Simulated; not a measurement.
# What is wrong with this input? (InP₃)

Intended: InP₃, PBE, plane waves and PAW. The input:

```yaml
crystal:
  lattice:
    - [3.7244993001, 2.1503406735, 3.295]
    - [-3.7244993001, 2.1503406735, 3.295]
    - [0.0, -4.300681347, 3.295]
  atoms:
    - { symbol: In, position: [0.2755, 0.2755, 0.2755] }
    - { symbol: In, position: [0.7245, 0.7245, 0.7245] }
    - { symbol: P, position: [0.7963, 0.2414, 0.7963] }
    - { symbol: P, position: [0.7963, 0.7963, 0.2414] }
    - { symbol: P, position: [0.2414, 0.7963, 0.7963] }
    - { symbol: P, position: [0.2037, 0.7586, 0.2037] }
    - { symbol: P, position: [0.7586, 0.2037, 0.2037] }
    - { symbol: P, position: [0.2037, 0.2037, 0.7586] }
basis:
  ecutwfc: 420
kpoints:
  mp_grid: { grid: [6, 6, 6] }
hamiltonian:
  xc: gga
scf:
  occupations: { method: gaussian, width: 0.1 }
output:
  forces: true
  stress: true
  eigenvalues: true
```

Command:

```bash
dft run input.yaml --threads 2 --pin off --max-ram 5120MiB --backend cpu --events-out ev --progress --plain --runs-dir out
```

Output, shortened:

```text
Error: YAML parse error: error: line 20 column 7: hamiltonian.xc: unknown variant `gga`, expected one of `lda`, `lda-pw`, `pw92`, `pbe`, `pbesol`, `rpbe`, `revpbe`, `blyp`, `pbe0`, `revpbe0`, `b3lyp`, `b3lyp5`, `hse06`, `wpbeh`, `hiss`, `lc_wpbe`, `cam_b3lyp`, `hf`, `r2scan`, `r2scanh`, `r2scan0`, `r2scan50`
  --> <input>:20:7
   |
18 |   mp_grid: { grid: [6, 6, 6] }
19 | hamiltonian:
20 |   xc: gga
   |       ^ hamiltonian.xc: unknown variant `gga`, expected one of `lda`, `lda-pw`, `pw92`, `pbe`, `pbesol`, `rpbe`, `revpbe`, `blyp`, `pbe0`, `revpbe0`, `b3lyp`, `b3lyp5`, `hse06`, `wpbeh`, `hiss`, `lc_wpbe`, `cam_b3lyp`, `hf`, `r2scan`, `r2scanh`, `r2scan0`, `r2scan50`
21 | scf:
22 |   occupations: { method: gaussian, width: 0.1 }
   |
```

Question: What is wrong, and how is it cured?

Answer: The fault is a functional's name that the program doesn't know. The name isn't in the program's list. The cure is a listed name.

Mended input, as a difference:

```diff
 hamiltonian:
-  xc: gga
+  xc: pbe
```

With the mended input the run converges and gives a pressure of 3.09 GPa, no gap.

The mended run took 26 s on 2 threads of AMD EPYC (Zen 3), with other jobs on the host, peak memory 0.52 GiB.